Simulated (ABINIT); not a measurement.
Runs of ABINIT 10.8.3 (patched build) on AlAs. Symmetry: F-43m, No. 216, cubic system. The conventional cell has a = 5.661 Å, b = 5.661 Å, c = 5.661 Å, α = 90.00°, β = 90.00°, γ = 90.00°. As (site symmetry -43m) has 4 Al at 2.45 Å as nearest neighbours. Around Al (site symmetry -43m) lie 4 As at 2.45 Å. 

```csv
potentials or basis,cutoff (eV),fine-grid cutoff,gap on the mesh (eV),pressure (GPa)
JTH PAW PBE v2.0,490,979.61 eV,1.80,0.5
unnamed-code NC r2SCAN,1469,-,1.80,0.6
SG15 NC PBE v1.2,1143,-,(a),2.0
PseudoDojo NC SR PBE v0.4.1 standard,1361,-,1.81,0.5
"unnamed-code PAW PBE default generated set, frozen core",490,979.61 eV,1.80,0.6
```

Alike in all rows: task band structure; level r2SCAN; no spin polarisation; cell as given; k mesh 8 × 8 × 8; smearing fermi-dirac 0.05 eV.

**Question.** Estimate the missing entries.

**Answer.** (a) 1.70.

Caveats: the PAW data sets were made with another functional, which shifts forces and pressure a little (some runs); the potentials were made for another functional, which shifts forces and pressure (some runs); a meta-GGA on potentials with a model core is unreliable (some runs); the atomic spheres overlap (some runs).

A k mesh can miss the band edges, and the runs leave out spin-orbit coupling on As.

The runs don't all hold the same shells in valence.

Runs at the PBE level aren't shown here.

Timing: 5 timed runs behind this (r2SCAN band structure; inputs of 2 atoms) took 52 s to 12 min of wall time each (median 2.3 min), on 4 MPI ranks of Arm Neoverse V1. Launch command: `mpirun --bind-to none -np 4 abinit run.abi > log 2>&1`. The hosts were shared, so the times are rough.
